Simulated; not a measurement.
# TlF

```
Tl F
1.0
     0.00000    2.74750    3.04000
     2.59000    0.00000    3.04000
     2.59000    2.74750    0.00000
Tl F
1 1
Direct
  0.00000 0.00000 0.00000
  0.50000 0.50000 0.50000
```

Atoms are numbered in the order listed.

The geometry is COD entry 1010462, unchecked; take it as a test cell. It is an old determination, and later ones may differ.

Spin–orbit coupling is left out, though it moves levels of the heavy atoms by tenths of an eV or more.

Methods: DFT, PBE, all-electron LAPW, scalar-relativistic; DFT, PBE, PAW with the program's default frozen-core files, scalar-relativistic; DFT, PBE, all-electron PAW with datasets made for the crystal, scalar-relativistic.

For LAPW: a Γ-centred 9×9×9 k mesh, Fermi–Dirac smearing of 0.01 eV, basis error target 1 meV/atom, no spin polarisation. PAW takes a cutoff of 420 eV at this cell. The crystal-made all-electron datasets (AE datasets) take a cutoff of 260 eV at this cell. The runs share mesh, smearing and spin set-up. Values come from LAPW unless marked.

No spin–orbit coupling: at heavy atoms the gradients can be off by tens of per cent for that reason.

```
Pressure at this cell : 3.80 GPa
Volume per atom       : 21.63 Å³
```

Question: Predict this quantity. Löwdin charges (with 0.03 e of the cell spilling out of the atomic basis, so their sizes and signs hang on that basis).

Answer: Tl1 0.52, F2 -0.49 e.

Question: Give the computed value. Bader charges (from the PAW run).

Answer: Tl1 +0.80, F2 -0.80 e.

Question: Predict this quantity. Band gap.

Answer: 1.93 eV, direct, on the line C0 (0.5, 0.209, 0.709)–A0 (0.5, 0.791, 0.291).

Question: Field gradients Vzz (crystal-made datasets): what does the calculation give?

Answer: Tl1 15.20 (η = 0.94), F2 -0.17 (η = 0.27) in 10²¹ V/m².

Question: Give the computed value. Stress xx, yy, zz (compression positive).

Answer: 7.77, 3.51, 0.12 GPa.

Run times: 3 timed runs behind this (inputs of 2 atoms) took 29 to 46 s of wall time each, on one thread (processor not recorded). The program was a development build.
